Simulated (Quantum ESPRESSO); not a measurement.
# EuMn2P2 (P-3m1) in Quantum ESPRESSO: reference runs

How does EuMn2P2 come out in PBEsol? The cell is run as given.

Program: Quantum ESPRESSO 7.5. These are calculated values, not measurements. Logs are shortened: lines on timing, memory, paths and dates and some standing lists are left out, and cuts for length are marked.

**The experiment to reproduce.**

From “Magnetic phase crossover in strongly correlated EuMn2P2”, 2022, arxiv:2209.01707, for a bulk crystal of EuMn2P2: band gap 0.2 eV (from transport).

How close the calculation comes is told below.

## 1. Starting point

It takes space group P-3m1 (No. 164, trigonal). The conventional cell has a = 4.143 Å, b = 4.143 Å, c = 7.034 Å, α = 90.00°, β = 90.00°, γ = 120.00°. Around Eu (site symmetry -3m) lie 6 P at 3.01 Å. Mn (site symmetry 3m) has 4 P at 2.53 to 2.54 Å as nearest neighbours. Around P (site symmetry 3m) lie 4 Mn at 2.53 to 2.54 Å.

## 2. Single point, PBEsol, collinear spin, ferromagnetic start

pw.in

```
&CONTROL
  calculation = 'scf'
  prefix = 'pwscf'
  outdir = './tmp'
  pseudo_dir = './pseudo'
  tprnfor = .true.
  tstress = .true.
  disk_io = 'low'
/
&SYSTEM
  ibrav = 0
  celldm(1) = 8
  nat = 5
  ntyp = 3
  ecutwfc = 65
  ecutrho = 780
  nbnd = 42
  input_dft = 'pbesol'
  occupations = 'smearing'
  smearing = 'fd'
  degauss = 0.00367493
  nspin = 2
  starting_magnetization(1) = 0.4118
  starting_magnetization(2) = 0.2667
  starting_magnetization(3) = 0
/
&ELECTRONS
  conv_thr = 1d-09
  electron_maxstep = 120
  mixing_beta = 0.3
/
ATOMIC_SPECIES
Eu   151.9640 Eu.paw.z_17.atompaw.wentzcovitch.v1.2.upf
Mn    54.9380 mn_pbe_v1.5.uspp.F.UPF
P     30.9738 P.pbe-n-rrkjus_psl.1.0.0.UPF
CELL_PARAMETERS alat
  0.9786419167906   0.0000000000000   0.0000000000000
 -0.4893209583953   0.8475287611539   0.0000000000000
  0.0000000000000   0.0000000000000   1.6615416950772
ATOMIC_POSITIONS crystal
Eu     0.0000000000    0.0000000000    0.0000000000
Mn     0.6666666667    0.3333333333    0.3800000000
Mn     0.3333333333    0.6666666667    0.6200000000
P      0.6666666667    0.3333333333    0.7400000000
P      0.3333333333    0.6666666667    0.2600000000
K_POINTS automatic
8 8 4 0 0 0
```

pp_density.in

```
&INPUTPP
  prefix = 'pwscf'
  outdir = './tmp'
  filplot = 'density.dat'
  plot_num = 0
/
&PLOT
  nfile = 1
  filepp(1) = 'density.dat'
  iflag = 3
  output_format = 6
  fileout = 'density.cube'
/
```

pp_potential.in

```
&INPUTPP
  prefix = 'pwscf'
  outdir = './tmp'
  filplot = 'potential.dat'
  plot_num = 11
/
&PLOT
  nfile = 1
  filepp(1) = 'potential.dat'
  iflag = 3
  output_format = 6
  fileout = 'potential.cube'
/
```

pp_spin.in

```
&INPUTPP
  prefix = 'pwscf'
  outdir = './tmp'
  filplot = 'spin.dat'
  plot_num = 6
/
&PLOT
  nfile = 1
  filepp(1) = 'spin.dat'
  iflag = 3
  output_format = 6
  fileout = 'spin.cube'
/
```

Potentials or basis: SSSP 1.3 efficiency PBE.

Launch:

```console
$ OMP_NUM_THREADS=1 mpirun -n 2 pw.x -nk 2 -in pw.in > pw.out
$ OMP_NUM_THREADS=1 mpirun -n 1 pp.x -in pp_density.in > pp_density.out
$ OMP_NUM_THREADS=1 mpirun -n 1 pp.x -in pp_potential.in > pp_potential.out
$ OMP_NUM_THREADS=1 mpirun -n 1 pp.x -in pp_spin.in > pp_spin.out
```

pw.out:

```text
This program is part of the open-source Quantum ESPRESSO suite
     for quantum simulation of materials; please cite
         "P. Giannozzi et al., J. Phys.:Condens. Matter 21 395502 (2009);
         "P. Giannozzi et al., J. Phys.:Condens. Matter 29 465901 (2017);
         "P. Giannozzi et al., J. Chem. Phys. 152 154105 (2020);
     in publications or presentations arising from this work. More details at

     file Eu.paw.z_17.atompaw.wentzcovitch.v1.2.upf: wavefunction(s)  6S 0P 5D 0D 4F 0F renormalized

     IMPORTANT: XC functional enforced from input :
     Exchange-correlation= PBESOL
                           (   1   4  10   8   0   0   0)
     Any further DFT definition will be discarded
     Please, verify this is what you really want

     Message from routine setup:
     using ibrav=0 with symmetry is DISCOURAGED, use correct ibrav instead

     K-points division:     npool     =       2
     Subspace diagonalization in iterative solution of the eigenvalue problem:
     a serial algorithm will be used

     G-vector sticks info
     --------------------
     sticks:   dense  smooth     PW     G-vecs:    dense   smooth      PW
     Sum        3295    1099    313               259781    49863    7633

     Using Slab Decomposition

     bravais-lattice index     =            0
     lattice parameter (alat)  =       8.0000  a.u.
     unit-cell volume          =     705.6014 (a.u.)^3
     number of atoms/cell      =            5
     number of atomic types    =            3
     number of electrons       =        57.00
     number of Kohn-Sham states=           42
     kinetic-energy cutoff     =      65.0000  Ry
     charge density cutoff     =     780.0000  Ry
     scf convergence threshold =      1.0E-09
     mixing beta               =       0.3000
     number of iterations used =            8  plain     mixing
     Exchange-correlation= PBESOL
                           (   1   4  10   8   0   0   0)

     celldm(1)=   8.000000  celldm(2)=   0.000000  celldm(3)=   0.000000
     celldm(4)=   0.000000  celldm(5)=   0.000000  celldm(6)=   0.000000

     crystal axes: (cart. coord. in units of alat)
               a(1) = (   0.978642   0.000000   0.000000 )
               a(2) = (  -0.489321   0.847529   0.000000 )
               a(3) = (   0.000000   0.000000   1.661542 )

     reciprocal axes: (cart. coord. in units 2 pi/alat)
               b(1) = (  1.021824  0.589950 -0.000000 )
               b(2) = (  0.000000  1.179901  0.000000 )
               b(3) = (  0.000000 -0.000000  0.601851 )

     PseudoPot. # 1 for Eu read from file:
     Eu.paw.z_17.atompaw.wentzcovitch.v1.2.upf
     Pseudo is Projector augmented-wave + core cor, Zval = 17.0
     Generated using ATOMPAW code
     Shape of augmentation charge: BESSEL
     Using radial grid of 1109 points,  8 beta functions with:
                l(1) =   0
                l(2) =   0
                l(3) =   1
                l(4) =   1
                l(5) =   2
                l(6) =   2
                l(7) =   3
                l(8) =   3
     Q(r) pseudized with 0 coefficients

     PseudoPot. # 2 for Mn read from file:
     mn_pbe_v1.5.uspp.F.UPF
     Pseudo is Ultrasoft + core correction, Zval = 15.0
     Generated by new atomic code, or converted to UPF format
     Using radial grid of  859 points,  6 beta functions with:
                l(1) =   0
                l(2) =   0
                l(3) =   1
                l(4) =   1
                l(5) =   2
                l(6) =   2
     Q(r) pseudized with  8 coefficients,  rinner =    0.950   0.950   0.950
                                                       0.950   0.950

     PseudoPot. # 3 for P  read from file:
     P.pbe-n-rrkjus_psl.1.0.0.UPF
     Pseudo is Ultrasoft + core correction, Zval =  5.0
     Generated using "atomic" code by A. Dal Corso  v.5.1
     Using radial grid of 1147 points,  6 beta functions with:
                l(1) =   0
                l(2) =   0
                l(3) =   1
                l(4) =   1
                l(5) =   2
                l(6) =   2
     Q(r) pseudized with 0 coefficients

     atomic species   valence    mass     pseudopotential
     Eu               17.00   151.96400     Eu( 1.00)
     Mn               15.00    54.93800     Mn( 1.00)
     P                 5.00    30.97380     P ( 1.00)

     Starting magnetic structure
     atomic species   magnetization
     Eu              0.412
     Mn              0.267
     P               0.000

     12 Sym. Ops., with inversion, found

   Cartesian axes

     site n.     atom                  positions (alat units)
         1        Eu     tau(   1) = (   0.0000000   0.0000000   0.0000000  )
         2        Mn     tau(   2) = (   0.4893210   0.2825096   0.6313858  )
         3        Mn     tau(   3) = (  -0.0000000   0.5650192   1.0301559  )
         4        P      tau(   4) = (   0.4893210   0.2825096   1.2295409  )
         5        P      tau(   5) = (  -0.0000000   0.5650192   0.4320008  )

     number of k points=    35  Fermi-Dirac smearing, width (Ry)=  0.0037
                       cart. coord. in units 2pi/alat
        k(    1) = (   0.0000000   0.0000000   0.0000000), wk =   0.0039062
        k(    2) = (   0.0000000   0.0000000   0.1504627), wk =   0.0078125
        k(    3) = (   0.0000000   0.0000000  -0.3009253), wk =   0.0039062
        k(    4) = (   0.0000000   0.1474876   0.0000000), wk =   0.0234375
        k(    5) = (   0.0000000   0.1474876   0.1504627), wk =   0.0234375
        k(    6) = (   0.0000000   0.1474876  -0.3009253), wk =   0.0234375
[... 27 lines left out ...]
        k(   34) = (  -0.1277280   0.3687191  -0.1504627), wk =   0.0468750
        k(   35) = (  -0.1277280   0.5162067  -0.1504627), wk =   0.0468750

     Dense  grid:   259781 G-vectors     FFT dimensions: (  72,  72, 120)

     Smooth grid:    49863 G-vectors     FFT dimensions: (  45,  45,  72)

     Check: negative core charge=   -0.000007
     Generating pointlists ...
     new r_m :   0.2934 (alat units)  2.3471 (a.u.) for type    1
     new r_m :   0.2467 (alat units)  1.9739 (a.u.) for type    2
     new r_m :   0.2467 (alat units)  1.9739 (a.u.) for type    3

     Initial potential from superposition of free atoms

     starting charge      55.9948, renormalised to      57.0000
     Starting wfcs are   66 randomized atomic wfcs
     Checking if some PAW data can be deallocated...

     Self-consistent Calculation

     iteration #  1     ecut=    65.00 Ry     beta= 0.30
     Davidson diagonalization with overlap
     ethr =  1.00E-02,  avg # of iterations =  2.5

     total energy              =   -1084.75938279 Ry
     estimated scf accuracy    <       1.31056840 Ry

     total magnetization       =    14.69 Bohr mag/cell
     absolute magnetization    =    14.96 Bohr mag/cell
[... 65 lines left out ...]
     total energy              =   -1085.18159858 Ry
     estimated scf accuracy    <       0.00012953 Ry

     total magnetization       =    14.05 Bohr mag/cell
     absolute magnetization    =    14.51 Bohr mag/cell

     iteration #  9     ecut=    65.00 Ry     beta= 0.30
     Davidson diagonalization with overlap
     c_bands:  1 eigenvalues not converged
     ethr =  2.27E-07,  avg # of iterations =  5.5

     total energy              =   -1085.18164040 Ry
     estimated scf accuracy    <       0.00053336 Ry

     total magnetization       =    13.99 Bohr mag/cell
     absolute magnetization    =    14.46 Bohr mag/cell

     iteration # 10     ecut=    65.00 Ry     beta= 0.30
     Davidson diagonalization with overlap
     ethr =  2.27E-07,  avg # of iterations =  2.3
[... 84 lines left out ...]
     total magnetization       =    13.86 Bohr mag/cell
     absolute magnetization    =    14.35 Bohr mag/cell

     iteration # 19     ecut=    65.00 Ry     beta= 0.30
     Davidson diagonalization with overlap
     ethr =  4.83E-12,  avg # of iterations =  5.1

     Magnetic moment per site  (integrated on atomic sphere of radius R)
     atom   1 (R=0.293)  charge= 14.6538  magn=  6.6004
     atom   2 (R=0.247)  charge= 13.1812  magn=  3.3192
     atom   3 (R=0.247)  charge= 13.1812  magn=  3.3192
     atom   4 (R=0.247)  charge=  3.2254  magn= -0.0974
     atom   5 (R=0.247)  charge=  3.2254  magn= -0.0974

     End of self-consistent calculation

 ------ SPIN UP ------------

          k = 0.0000 0.0000 0.0000 (  6221 PWs)   bands (ev):

   -70.7405 -70.7317 -39.5471 -39.5471 -39.5186 -39.5186 -39.4478 -39.4204
   -31.2088  -9.9847  -9.8241  -9.8241  -1.0151   0.1604   5.1477   6.4091
     6.4091   6.5716   6.5716   6.5774   7.6283   7.6283   8.2419   8.4543
     8.4543   9.4695   9.6447   9.6447   9.7911   9.8188   9.8188   9.8387
     9.9444   9.9444  11.3894  11.4629  11.6002  11.6002  12.1744  12.5815
    12.5815  13.0950

          k = 0.0000 0.0000 0.1505 (  6190 PWs)   bands (ev):
[... 109 lines left out ...]
   -70.7375 -70.7346 -39.5505 -39.5448 -39.5300 -39.5159 -39.4350 -39.4265
   -31.1986 -10.0603  -9.9250  -9.8761   0.0016   0.3277   5.0571   5.5542
     6.4955   6.7166   7.0478   7.1536   7.4588   7.6870   7.8013   8.0165
     8.3893   8.5840   8.6294   8.6677   9.2111   9.7238   9.7462   9.7491
     9.7908   9.8290   9.8343  10.1251  10.5689  11.8427  13.3538  14.0493
    14.5309  14.6672

          k = 0.0000-0.5900-0.3009 (  6232 PWs)   bands (ev):

   -70.7375 -70.7346 -39.5504 -39.5448 -39.5300 -39.5159 -39.4349 -39.4266
   -31.1986 -10.0601  -9.9251  -9.8761  -0.0588   0.4054   4.9256   5.5685
     6.5928   6.8227   6.9600   7.0573   7.4326   7.7358   7.8550   7.9480
     8.4260   8.5421   8.5625   8.6725   9.4050   9.6854   9.7371   9.7412
     9.7906   9.8257   9.8316  10.5784  10.8859  11.4014  13.3048  13.3200
    14.0542  14.7080

          k = 0.1277 0.2212 0.0000 (  6212 PWs)   bands (ev):

   -70.7396 -70.7326 -39.5487 -39.5464 -39.5230 -39.5174 -39.4434 -39.4219
   -31.2048  -9.9614  -9.9160  -9.8488  -0.6482   0.2082   5.5372   6.0799
     6.2724   6.4952   6.6707   6.7607   7.5442   7.6566   8.0312   8.3292
     8.3438   8.8897   9.3817   9.5545   9.6191   9.7071   9.7738   9.8030
     9.8156   9.9327  10.0904  10.3881  11.0606  12.0007  12.9477  13.0152
    13.4745  14.5188
[... 165 lines left out ...]
   -70.7375 -70.7346 -39.5511 -39.5436 -39.5309 -39.5157 -39.4350 -39.4265
   -31.1986 -10.0414  -9.9253  -9.8957   0.0669   0.2468   5.2130   5.6906
     6.4077   6.6400   6.9463   7.1391   7.4279   7.7155   7.8048   7.9837
     8.2556   8.4364   8.6779   8.8375   9.2229   9.7191   9.7507   9.7640
     9.7951   9.8279   9.8357  10.0178  10.3397  12.3353  13.2445  13.9776
    14.6794  14.8805

 ------ SPIN DOWN ----------

          k = 0.0000 0.0000 0.0000 (  6221 PWs)   bands (ev):

   -66.9616 -66.9516 -35.8960 -35.8639 -35.7887 -35.7887 -35.7549 -35.7549
   -28.2477  -7.8449  -7.5968  -7.5968  -0.8995   0.2636   5.5598   7.6935
     7.6935   7.8708   7.8708   7.9792  10.0682  10.0682  11.2921  11.4328
    11.4328  12.0121  12.2089  12.3026  12.3026  12.7429  12.7429  12.8427
    13.4569  13.4569  14.2835  14.3519  14.3519  14.4458  14.5064  14.6532
    14.6532  14.9092

          k = 0.0000 0.0000 0.1505 (  6190 PWs)   bands (ev):
[... 109 lines left out ...]
   -66.9582 -66.9549 -35.8889 -35.8793 -35.7928 -35.7781 -35.7606 -35.7518
   -28.2340  -7.9203  -7.7477  -7.6648   0.0345   0.3864   5.5827   6.1220
     7.5291   7.6272   7.6395   8.0121   9.6670  10.1275  10.2719  10.7603
    11.2911  11.3308  11.5118  11.6417  11.7885  12.6045  13.5195  13.9407
    14.1979  14.3152  14.3351  14.3368  14.4794  14.5294  14.7885  15.3449
    15.6269  15.8850

          k = 0.0000-0.5900-0.3009 (  6232 PWs)   bands (ev):

   -66.9582 -66.9549 -35.8889 -35.8793 -35.7928 -35.7781 -35.7606 -35.7518
   -28.2340  -7.9199  -7.7480  -7.6648  -0.0293   0.4648   5.5080   6.0701
     7.4453   7.6660   7.8562   7.9698  10.0476  10.0727  10.0906  10.6544
    11.2579  11.2980  11.6612  11.6976  11.8780  12.7532  13.1516  13.9261
    14.2006  14.3092  14.3693  14.3837  14.4321  14.5019  14.5842  15.0906
    15.0991  16.0002

          k = 0.1277 0.2212 0.0000 (  6212 PWs)   bands (ev):

   -66.9606 -66.9525 -35.8942 -35.8692 -35.7906 -35.7844 -35.7570 -35.7535
   -28.2423  -7.8074  -7.7242  -7.6295  -0.5380   0.2771   6.0286   7.0060
     7.1791   7.6579   7.7346   7.9267  10.0652  10.0670  10.5921  11.2832
    11.3483  11.4504  11.6910  12.3228  12.3561  12.7708  13.0538  13.7729
    13.8319  13.9419  14.1438  14.2439  14.3775  14.4247  14.5199  14.8274
    14.8727  15.2826
[... 165 lines left out ...]
   -66.9582 -66.9549 -35.8890 -35.8793 -35.7936 -35.7766 -35.7617 -35.7515
   -28.2340  -7.8944  -7.7484  -7.6922   0.1112   0.2966   5.7756   6.2778
     7.2622   7.4797   7.6223   7.8577   9.7601  10.0980  10.3058  10.7682
    11.3259  11.4042  11.5038  11.6742  11.8283  12.6071  13.6815  13.8175
    14.1599  14.2930  14.3010  14.3788  14.4724  14.5899  14.7277  15.2056
    15.7576  16.0010

     the Fermi energy is    10.1441 ev

!    total energy              =   -1085.18183033 Ry
     estimated scf accuracy    <          5.9E-10 Ry
     smearing contrib. (-TS)   =      -0.00522743 Ry
     internal energy E=F+TS    =   -1085.17660290 Ry

     The total energy is F=E-TS. E is the sum of the following terms:
     one-electron contribution =    -369.45279276 Ry
     hartree contribution      =     210.77046805 Ry
     xc contribution           =     -82.21345451 Ry
     ewald contribution        =    -394.57904201 Ry
     one-center paw contrib.   =    -449.70178167 Ry

     total magnetization       =    13.86 Bohr mag/cell
     absolute magnetization    =    14.35 Bohr mag/cell

     convergence has been achieved in  19 iterations

     Forces acting on atoms (cartesian axes, Ry/au):

     atom    1 type  1   force =     0.00000000    0.00000000    0.00000000
     atom    2 type  2   force =     0.00000000    0.00000000    0.00625476
     atom    3 type  2   force =     0.00000000    0.00000000   -0.00625476
     atom    4 type  3   force =     0.00000000    0.00000000   -0.03590270
     atom    5 type  3   force =     0.00000000   -0.00000000    0.03590270

     Total force =     0.051539     Total SCF correction =     0.000002

     Computing stress (Cartesian axis) and pressure

          total   stress  (Ry/bohr**3)                   (kbar)     P=     -119.95
  -0.00079950  -0.00000000   0.00000000         -117.61       -0.00        0.00
  -0.00000000  -0.00079950   0.00000000           -0.00     -117.61        0.00
  -0.00000000  -0.00000000  -0.00084717           -0.00       -0.00     -124.62

=------------------------------------------------------------------------------=
   JOB DONE.
=------------------------------------------------------------------------------=
```

Run time: 8.3 min. Hardware: 2 MPI ranks of Arm Neoverse V2, shared host; peak memory 3 GiB.

What came out:

| Item | Value |
| --- | --- |
| Free energy | -14764.6510 eV |
| Pressure | -12.0 GPa |
| Largest force | 0.923 eV/Å |
| Band gap on the k mesh | none (metal or under the smearing width) |
| Net moment | 13.86 μB per cell |
| Absolute moment | 14.35 μB per cell |
| Site moments | Eu +6.60; Mn +3.32; P -0.10 μB |
| Valence electrons inside the program's atomic spheres | Eu 14.65; Mn 13.18; P 3.23 |

Forces in eV/Å, atoms in the order of the input:
```
Eu   0.000  0.000  0.000
Mn   0.000  0.000  0.161
Mn   0.000  0.000 -0.161
P    0.000  0.000 -0.923
P    0.000  0.000  0.923
```

Stress tensor (GPa, compression positive):
```
-11.76   0.00   0.00
  0.00 -11.76   0.00
  0.00   0.00 -12.46
```

Levels at points of the mesh, in eV from the Fermi level:
Spin up:
```csv
k point,band 32,band 33,band 34,band 35,band 36,band 37,band 38,band 39
"(0.00, 0.00, 0.00)",-0.31,-0.20,-0.20,1.25,1.32,1.46,1.46,2.03
"(0.00, 0.00, -0.50)",-0.31,-0.27,-0.11,-0.11,0.93,0.93,2.11,2.56
"(0.00, -0.50, 0.00)",-0.35,-0.35,-0.32,-0.18,-0.17,-0.01,1.86,3.78
"(0.00, -0.50, -0.50)",-0.40,-0.35,-0.32,-0.31,0.43,0.74,1.26,3.16
```
Spin down:
| k point | band 20 | band 21 | band 22 | band 23 | band 24 | band 25 |
| --- | --- | --- | --- | --- | --- | --- |
| (0.00, 0.00, 0.00) | -2.16 | -0.08 | -0.08 | 1.15 | 1.29 | 1.29 |
| (0.00, 0.00, -0.50) | -2.08 | 0.17 | 0.17 | 0.95 | 0.95 | 1.24 |
| (0.00, -0.50, 0.00) | -2.10 | -0.64 | 0.02 | 0.15 | 0.84 | 0.89 |
| (0.00, -0.50, -0.50) | -2.17 | -0.10 | -0.07 | -0.05 | 0.51 | 1.11 |

Caveat: the potentials were made for another functional, which shifts forces and pressure; spin-orbit coupling is left out, which moves the levels of the heavy elements; without U or exact exchange the f levels are misplaced, which can close gaps and shift moments and volumes; only a ferromagnetic start was run, and an antiferromagnetic order may lie lower in energy. The state reached can hang on the start; a lower one may exist.

## 3. Against experiment

Step 2. Against the measured gap of EuMn2P2, 0.2 eV (from transport; “Magnetic phase crossover in strongly correlated EuMn2P2”, 2022, arxiv:2209.01707), the calculated 0.00 eV is off by -0.20 eV. Spin-orbit coupling on Eu is left out. The value is that of PBEsol on a finite k mesh, which can miss the band edges, without temperature or zero-point motion. Semilocal functionals fall short of measured gaps as a rule. The run's magnetic order (collinear spin, ferromagnetic start) needn't be the measured crystal's.
